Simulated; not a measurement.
GeSe₂: generalised stacking fault

Computed with DFT PBEsol, scalar-relativistic, plane waves, PAW. Cutoff 420 eV, Γ-centred 5×6×3 k-points, Gaussian smearing of 0.05 eV. No spin polarisation. Energies are free energies at this smearing, counted from the undisturbed cell; pressure is positive in compression.

The starting cell (relaxed at this level; this form isn't the usual structure):

```
CELL_PARAMETERS angstrom
-2.89070 2.89070 -4.80980
-5.78140 0.00000 0.00000
-2.89070 8.67210 4.80980
ATOMIC_POSITIONS crystal
Ge 0.25000 0.25000 0.75025
Ge 0.75000 0.75000 0.25025
Ge 0.62500 0.62500 0.62525
Ge 0.12500 0.12500 0.12525
Se 0.93747 0.18645 0.68774
Se 0.43747 0.68645 0.18774
Se 0.31198 0.56305 0.56221
Se 0.81198 0.06305 0.06221
Se 0.18750 0.43856 0.93777
Se 0.68750 0.93856 0.43777
Se 0.56305 0.81194 0.81328
Se 0.06305 0.31194 0.31328
```

The cut lies on the cell's a–b face, a (0 1 1) plane (indices in the standard cell, whose axes needn't be the Cartesian ones shown) of area 32.44 Å², between layers 1.23 Å apart. Vector c is tilted by f times 1·a − 1·b (length 6.312 Å) with the atoms' Cartesian places fixed: one unrelaxed fault a cell.

```tsv
f	γ (mJ/m²)
0.0000	0
0.2000	535
0.4000	1684
0.6000	1559
```

(1) Predict the gap on the mesh (eV) at each point.

Answers

(1)
```tsv
f	gap on the mesh (eV)
0.0000	1.43
0.2000	0.47
0.4000	0.06
0.6000	0.18
```

Cost: 4 runs of about 12 core-minutes in all, on Arm Neoverse V2 (shared hosts).